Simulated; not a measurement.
Set up this calculation, as the native input.

```yaml
Task: band structure
Functional: PBE
Potentials_or_basis: PseudoDojo stringent (PBE files)
Cutoff: 1796 eV
Density_cutoff: 7184 eV
k_mesh: 8 × 8 × 4
Occupations: fermi-dirac, width 0.05 eV
Spin: no spin polarisation
Path: "[[\"G\", \"M\", \"K\", \"G\", \"A\", \"L\", \"H\", \"A\"], [\"L\", \"M\"], [\"K\", \"H\"]]"
Points_for_each_segment_of_the_path: 14
```

Crystal: HfTe2.

```
Hf Te
1.0
     3.99240    0.00000    0.00000
    -1.99620    3.45752    0.00000
     0.00000    0.00000    7.03236
Hf Te
1 2
Cartesian
  0.0000 0.0000 0.0000
  1.9962 1.1525 5.2933
  0.0000 2.3050 1.7391
```

The cell is a database's computed one.

The input as run:

input.yaml

```yaml
crystal:
  lattice:
    - [3.9924001523, 0.0, 0.0]
    - [-1.9962000762, 3.457519954, 0.0]
    - [0.0, 0.0, 7.03236271]
  atoms:
    - { symbol: Hf, position: [0.0, 0.0, 0.0] }
    - { symbol: Te, position: [0.6666666667, 0.3333333333, 0.75269935] }
    - { symbol: Te, position: [0.3333333333, 0.6666666667, 0.24730065] }
hamiltonian:
  xc: pbe
  pseudopotentials: { kind: nc, accuracy: stringent }
kpoints:
  mp_grid: { grid: [8, 8, 4] }
  band_path:
    path:
      - [[0.0, 0.0, 0.0], [0.5, 0.0, 0.0], [0.3333333333, 0.3333333333, 0.0], [0.0, 0.0, 0.0], [0.0, 0.0, 0.5], [0.5, 0.0, 0.5], [0.3333333333, 0.3333333333, 0.5], [0.0, 0.0, 0.5]]
      - [[0.5, 0.0, 0.5], [0.5, 0.0, 0.0]]
      - [[0.3333333333, 0.3333333333, 0.0], [0.3333333333, 0.3333333333, 0.5]]
    npoints: 14
scf:
  occupations: { method: fermi_dirac, width: 0.05 }
  n_extra_bands: 7
output:
  forces: true
  stress: true
  eigenvalues: true
  fatbands: false
```

Potentials or basis: PseudoDojo stringent (PBE files).

The run is started by

```sh
$ dft run input.yaml --threads 2 --pin off --max-ram 5120MiB --backend cpu --events-out ev --progress --plain --runs-dir out
```

Results of the run:

```yaml
Pressure: 0.7 GPa
Largest_force: 0.220 eV/Å
Band_gap_on_the_k_mesh: none (metal or under the smearing width)
```

Caveat: spin-orbit coupling is left out, which moves the levels of the heavy elements; this functional lacks dispersion, which binds the layers, so the pressure and a relaxed spacing across them are unreliable.

Wall time 64 s on 2 threads of Intel(R) Xeon(R) CPU @ 2.80GHz (Skylake/Cascade Lake), with other jobs on the host, peak memory 2.4 GiB.
